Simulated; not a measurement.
## Field gradients of KGaH₄ from run to run

Cell of run 1: a structure deposited in the COD, taken as it stands.

Space group Pnma (No. 62); a = 8.9870, b = 5.6130, c = 7.2620 Å.

```
site  Wyckoff  site symmetry       x       y       z
   K       4c            .m.  0.1886  0.2500  0.1537
  Ga       4c            .m.  0.5689  0.2500  0.8110
  H9       4c            .m.  0.6805  0.2500  0.9641
 H13       8d              1  0.4224  0.9737  0.3108
 H21       4c            .m.  0.4133  0.2500  0.8864
```

One atom of each set is listed.

Relaxed positions (PBE, cell held):

K (0.1813, 0.2500, 0.1625)
Ga (0.5635, 0.2500, 0.8082)
H9 (0.6914, 0.2500, 0.9605)
H13 (0.4158, 0.9811, 0.3204)
H21 (0.4005, 0.2500, 0.8934)

All runs are DFT with the program (plane waves and PAW, scalar-relativistic unless spin–orbit coupling is named, Γ-centred meshes, Fermi–Dirac smearing where given) in this cell.

Run 1: PBE, atoms as given; 420 eV, 3×5×4 k-points, smearing 0.02 eV.
Run 2: PBE, atoms relaxed; 420 eV, 3×5×4 k-points, smearing 0.02 eV.
Run 3: r2SCAN, at the relaxed atoms; 500 eV, 3×5×4 k-points, smearing 0.02 eV.

```csv
run,Ga V_zz (η),H9 V_zz (η),H21 V_zz (η)
1,-2.71 (0.64),1.47 (0.01),1.50 (0.00)
2,?,?,?
3,-1.91 (0.45),0.97 (0.02),1.04 (0.00)
```

V_zz in 10²¹ V/m²; 3 of the 5 sets of like atoms are followed.

Q: Estimate the row of run 2.

A: Ga: -1.92 (0.46); H9: 0.98 (0.01); H21: 1.05 (0.00). It lies nearest to run 3, from whose tensors on these sites it differs by 0.02 at most (largest principal value of the difference, on Ga). Taken one at a time, the positions of the atoms (as given or relaxed) move the tensors on these sites by up to 1.38 (largest principal value of the change, on Ga), the functional (r2SCAN with its higher cutoff) by 0.02 (Ga).

In run 1 the atoms aren't at the calculated equilibrium (largest force 1.5 eV/Å).

Time and hardware: 3 timed runs behind this (inputs of 24 atoms) needed 43 s to 2.4 min of wall time each, on one thread of Arm Neoverse V1. Launch command: `dft run input.yaml --threads 1 --pin off --max-ram 3072MiB --backend cpu --events-out ev --progress --plain --runs-dir out`. The hosts were shared, so the times are rough. The program was a development build.
